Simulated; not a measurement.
# Spin-resolved density of states of GdFeC2 (Amm2)

The geometry is a structure from the Materials Project, held fixed and not relaxed.

Functional, mesh and filling: PBEsol, 9×9×9 k mesh, Fermi–Dirac smearing of 0.05 eV. LAPW is all-electron LAPW. Site moments are integrated in spheres about the atoms.

The run was typed so:

```yaml
crystal:
  lattice:
    - [3.69569261, 0.0, 0.0]
    - [0.0, 2.27622308, 2.99267128]
    - [0.0, -2.27622308, 2.99267128]
  atoms:
    - { symbol: Gd, position: [0.0, 0.9937042, 0.9937042], spin: 6.9 }
    - { symbol: Fe, position: [0.5, 0.39068256, 0.39068256], spin: -1.0 }
    - { symbol: C, position: [0.5, 0.546202, 0.85440875] }
    - { symbol: C, position: [0.5, 0.85440875, 0.546202] }
magnetization:
  spin_polarized: true
kpoints:
  mp_grid: { grid: [9, 9, 9] }
scf:
  occupations: { method: fermi_dirac, width: 0.05 }
hamiltonian:
  xc: pbesol
  pseudopotentials: { kind: all_electron, lapw: { basis_error: 0.001 } }
output:
  forces: true
  stress: true
  eigenvalues: false
  populations: true
  dos: { projected: true, de: 0.1, e_range: [-8, 5] }
```

Command: `dft run input.yaml --threads 2 --pin off --max-ram 6144MiB --backend cpu --events-out ev --progress --plain --runs-dir out`

Problem. Give the density of states by spin, smoothed by a Gaussian of 0.15 eV.

Solution. 
```json
{"E − E_F (eV)": "-7.00", "majority (states/eV/cell)": "0.07", "minority (states/eV/cell)": "0.08"}
{"E − E_F (eV)": "-6.70", "majority (states/eV/cell)": "0.21", "minority (states/eV/cell)": "0.21"}
{"E − E_F (eV)": "-6.40", "majority (states/eV/cell)": "0.39", "minority (states/eV/cell)": "0.38"}
{"E − E_F (eV)": "-6.10", "majority (states/eV/cell)": "0.64", "minority (states/eV/cell)": "0.60"}
{"E − E_F (eV)": "-5.80", "majority (states/eV/cell)": "0.69", "minority (states/eV/cell)": "0.72"}
{"E − E_F (eV)": "-5.50", "majority (states/eV/cell)": "1.09", "minority (states/eV/cell)": "1.08"}
{"E − E_F (eV)": "-5.20", "majority (states/eV/cell)": "1.78", "minority (states/eV/cell)": "1.64"}
{"E − E_F (eV)": "-4.90", "majority (states/eV/cell)": "1.77", "minority (states/eV/cell)": "1.45"}
{"E − E_F (eV)": "-4.60", "majority (states/eV/cell)": "2.35", "minority (states/eV/cell)": "1.68"}
{"E − E_F (eV)": "-4.30", "majority (states/eV/cell)": "2.81", "minority (states/eV/cell)": "1.46"}
{"E − E_F (eV)": "-4.00", "majority (states/eV/cell)": "15.27", "minority (states/eV/cell)": "0.63"}
{"E − E_F (eV)": "-3.70", "majority (states/eV/cell)": "5.54", "minority (states/eV/cell)": "0.08"}
{"E − E_F (eV)": "-3.40", "majority (states/eV/cell)": "0.80", "minority (states/eV/cell)": "0.02"}
{"E − E_F (eV)": "-3.10", "majority (states/eV/cell)": "0.06", "minority (states/eV/cell)": "0.23"}
{"E − E_F (eV)": "-2.80", "majority (states/eV/cell)": "0.05", "minority (states/eV/cell)": "1.04"}
{"E − E_F (eV)": "-2.50", "majority (states/eV/cell)": "0.73", "minority (states/eV/cell)": "2.03"}
{"E − E_F (eV)": "-2.20", "majority (states/eV/cell)": "2.11", "minority (states/eV/cell)": "2.71"}
{"E − E_F (eV)": "-1.90", "majority (states/eV/cell)": "1.74", "minority (states/eV/cell)": "2.06"}
{"E − E_F (eV)": "-1.60", "majority (states/eV/cell)": "1.96", "minority (states/eV/cell)": "1.72"}
{"E − E_F (eV)": "-1.30", "majority (states/eV/cell)": "1.14", "minority (states/eV/cell)": "1.89"}
{"E − E_F (eV)": "-1.00", "majority (states/eV/cell)": "1.49", "minority (states/eV/cell)": "1.70"}
{"E − E_F (eV)": "-0.70", "majority (states/eV/cell)": "1.13", "minority (states/eV/cell)": "1.51"}
{"E − E_F (eV)": "-0.40", "majority (states/eV/cell)": "1.64", "minority (states/eV/cell)": "1.30"}
{"E − E_F (eV)": "-0.10", "majority (states/eV/cell)": "1.49", "minority (states/eV/cell)": "0.63"}
{"E − E_F (eV)": "0.20", "majority (states/eV/cell)": "1.79", "minority (states/eV/cell)": "0.73"}
{"E − E_F (eV)": "0.50", "majority (states/eV/cell)": "1.34", "minority (states/eV/cell)": "1.06"}
{"E − E_F (eV)": "0.80", "majority (states/eV/cell)": "1.03", "minority (states/eV/cell)": "2.86"}
{"E − E_F (eV)": "1.10", "majority (states/eV/cell)": "1.05", "minority (states/eV/cell)": "12.83"}
{"E − E_F (eV)": "1.40", "majority (states/eV/cell)": "0.81", "minority (states/eV/cell)": "7.21"}
{"E − E_F (eV)": "1.70", "majority (states/eV/cell)": "0.41", "minority (states/eV/cell)": "1.34"}
{"E − E_F (eV)": "2.00", "majority (states/eV/cell)": "0.63", "minority (states/eV/cell)": "0.47"}
{"E − E_F (eV)": "2.30", "majority (states/eV/cell)": "1.02", "minority (states/eV/cell)": "0.68"}
{"E − E_F (eV)": "2.60", "majority (states/eV/cell)": "1.13", "minority (states/eV/cell)": "1.21"}
{"E − E_F (eV)": "2.90", "majority (states/eV/cell)": "1.14", "minority (states/eV/cell)": "1.21"}
{"E − E_F (eV)": "3.20", "majority (states/eV/cell)": "1.24", "minority (states/eV/cell)": "1.06"}
{"E − E_F (eV)": "3.50", "majority (states/eV/cell)": "0.90", "minority (states/eV/cell)": "1.00"}
{"E − E_F (eV)": "3.80", "majority (states/eV/cell)": "0.83", "minority (states/eV/cell)": "0.77"}
{"E − E_F (eV)": "4.10", "majority (states/eV/cell)": "1.19", "minority (states/eV/cell)": "0.70"}
{"E − E_F (eV)": "4.40", "majority (states/eV/cell)": "1.28", "minority (states/eV/cell)": "0.70"}
```
Site moments (μB): Gd1 6.80, Fe2 -1.05, C3 -0.01, C4 -0.01. Cell moment 5.96 μB.

Löwdin populations of d and f shells (filled inner shells left out):

```tsv
shell	up	down
Gd1 5d	1.14	0.93
Gd1 4f	6.98	0.14
Fe2 3d	2.86	3.95
```

Further occupied bands lie below the window, the nearest with its top at -7.0 eV.

Without U a semilocal functional puts the f levels too near the Fermi level, which can change moments and the order of magnetic states; site and cell moments are spin moments. Spin–orbit coupling is left out although heavy atoms are present. With open f shells a run can end in a state that isn't the lowest. The magnetic state is the one that this cell and start allow. It needn't be the compound's measured order, which may need a larger cell or be absent.

Run time: the run behind this (4 atoms in its input) needed 6.1 min (wall time) on 2 threads of AMD EPYC 7R43 (Zen 3), with a peak memory of 1.7 GiB. The host was shared, so the time is rough. The program was a development build.
